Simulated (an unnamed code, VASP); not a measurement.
## One calculation of GeS, two programs

```xyz
4
Lattice="1.9341 -5.5290 0.0000 1.9341 5.5290 0.0000 0.0000 0.0000 3.8618" Properties=species:S:1:pos:R:3 pbc="T T T"
Ge    1.9200    4.0195    0.9752
Ge    1.9058   -3.9532    2.8386
S     1.9820    1.6717    0.9889
S     1.9937   -1.6945    2.8984
```

Change from the starting cell: atoms moved at random, drawn with an rms of 0.05 Å.

Alike in both runs: task single point; functional PBE; k mesh 7 × 7 × 7; occupations fermi-dirac, width 0.05 eV; no spin polarisation.

```csv
,VASP,unnamed code
version,VASP 6.6.1,unnamed code
potentials or method,"VASP PAW PBE potentials, release 64 (Ge_d, S)",unnamed-code PAW
plane-wave cutoff (eV),520,420
valence electrons in the cell,40,40
```

The unnamed code gave:

| Item | Value |
| --- | --- |
| gap on the k mesh at the Fermi level (eV) | 0.95 |
| least direct gap on the mesh (eV) | 1.36 |
| pressure (GPa) | 3.1 |
| largest component of the traceless stress (GPa) | 2.80 |
| rms of the force components (eV/Å) | 0.446 |

Q: What did VASP give for the same quantities?

A: gap on the k mesh at the Fermi level (eV): 0.95; least direct gap on the mesh (eV): 1.36; pressure (GPa): 3.0; largest component of the traceless stress (GPa): 2.70; rms of the force components (eV/Å): 0.439.

Atom by atom the forces differ by 0.008 eV/Å (rms over components).

Caveats: an odd mesh through Γ misses points on the zone boundary, where band edges often lie (VASP); odd divisions of the mesh miss points on the zone boundary, where band edges often lie, so the gap on the mesh can be too wide (unnamed code).

Cost of the runs:

|  | VASP | unnamed code |
| --- | --- | --- |
| wall time | not given | 12 s |
| run on | 1 core | 2 threads |
| processor | AMD EPYC 7R43 (Zen 3) | Arm Neoverse V2 |
| launch command | `mpirun -np 1 vasp_std > vasp.out` | `dft run input.yaml --threads 2 --pin off --max-ram 5120MiB --backend cpu --events-out ev --progress --plain --runs-dir out` |

Each run was timed once on a host shared with other jobs, which can slow it. A run may also have computed things that aren't shown. The unnamed code was a development build.
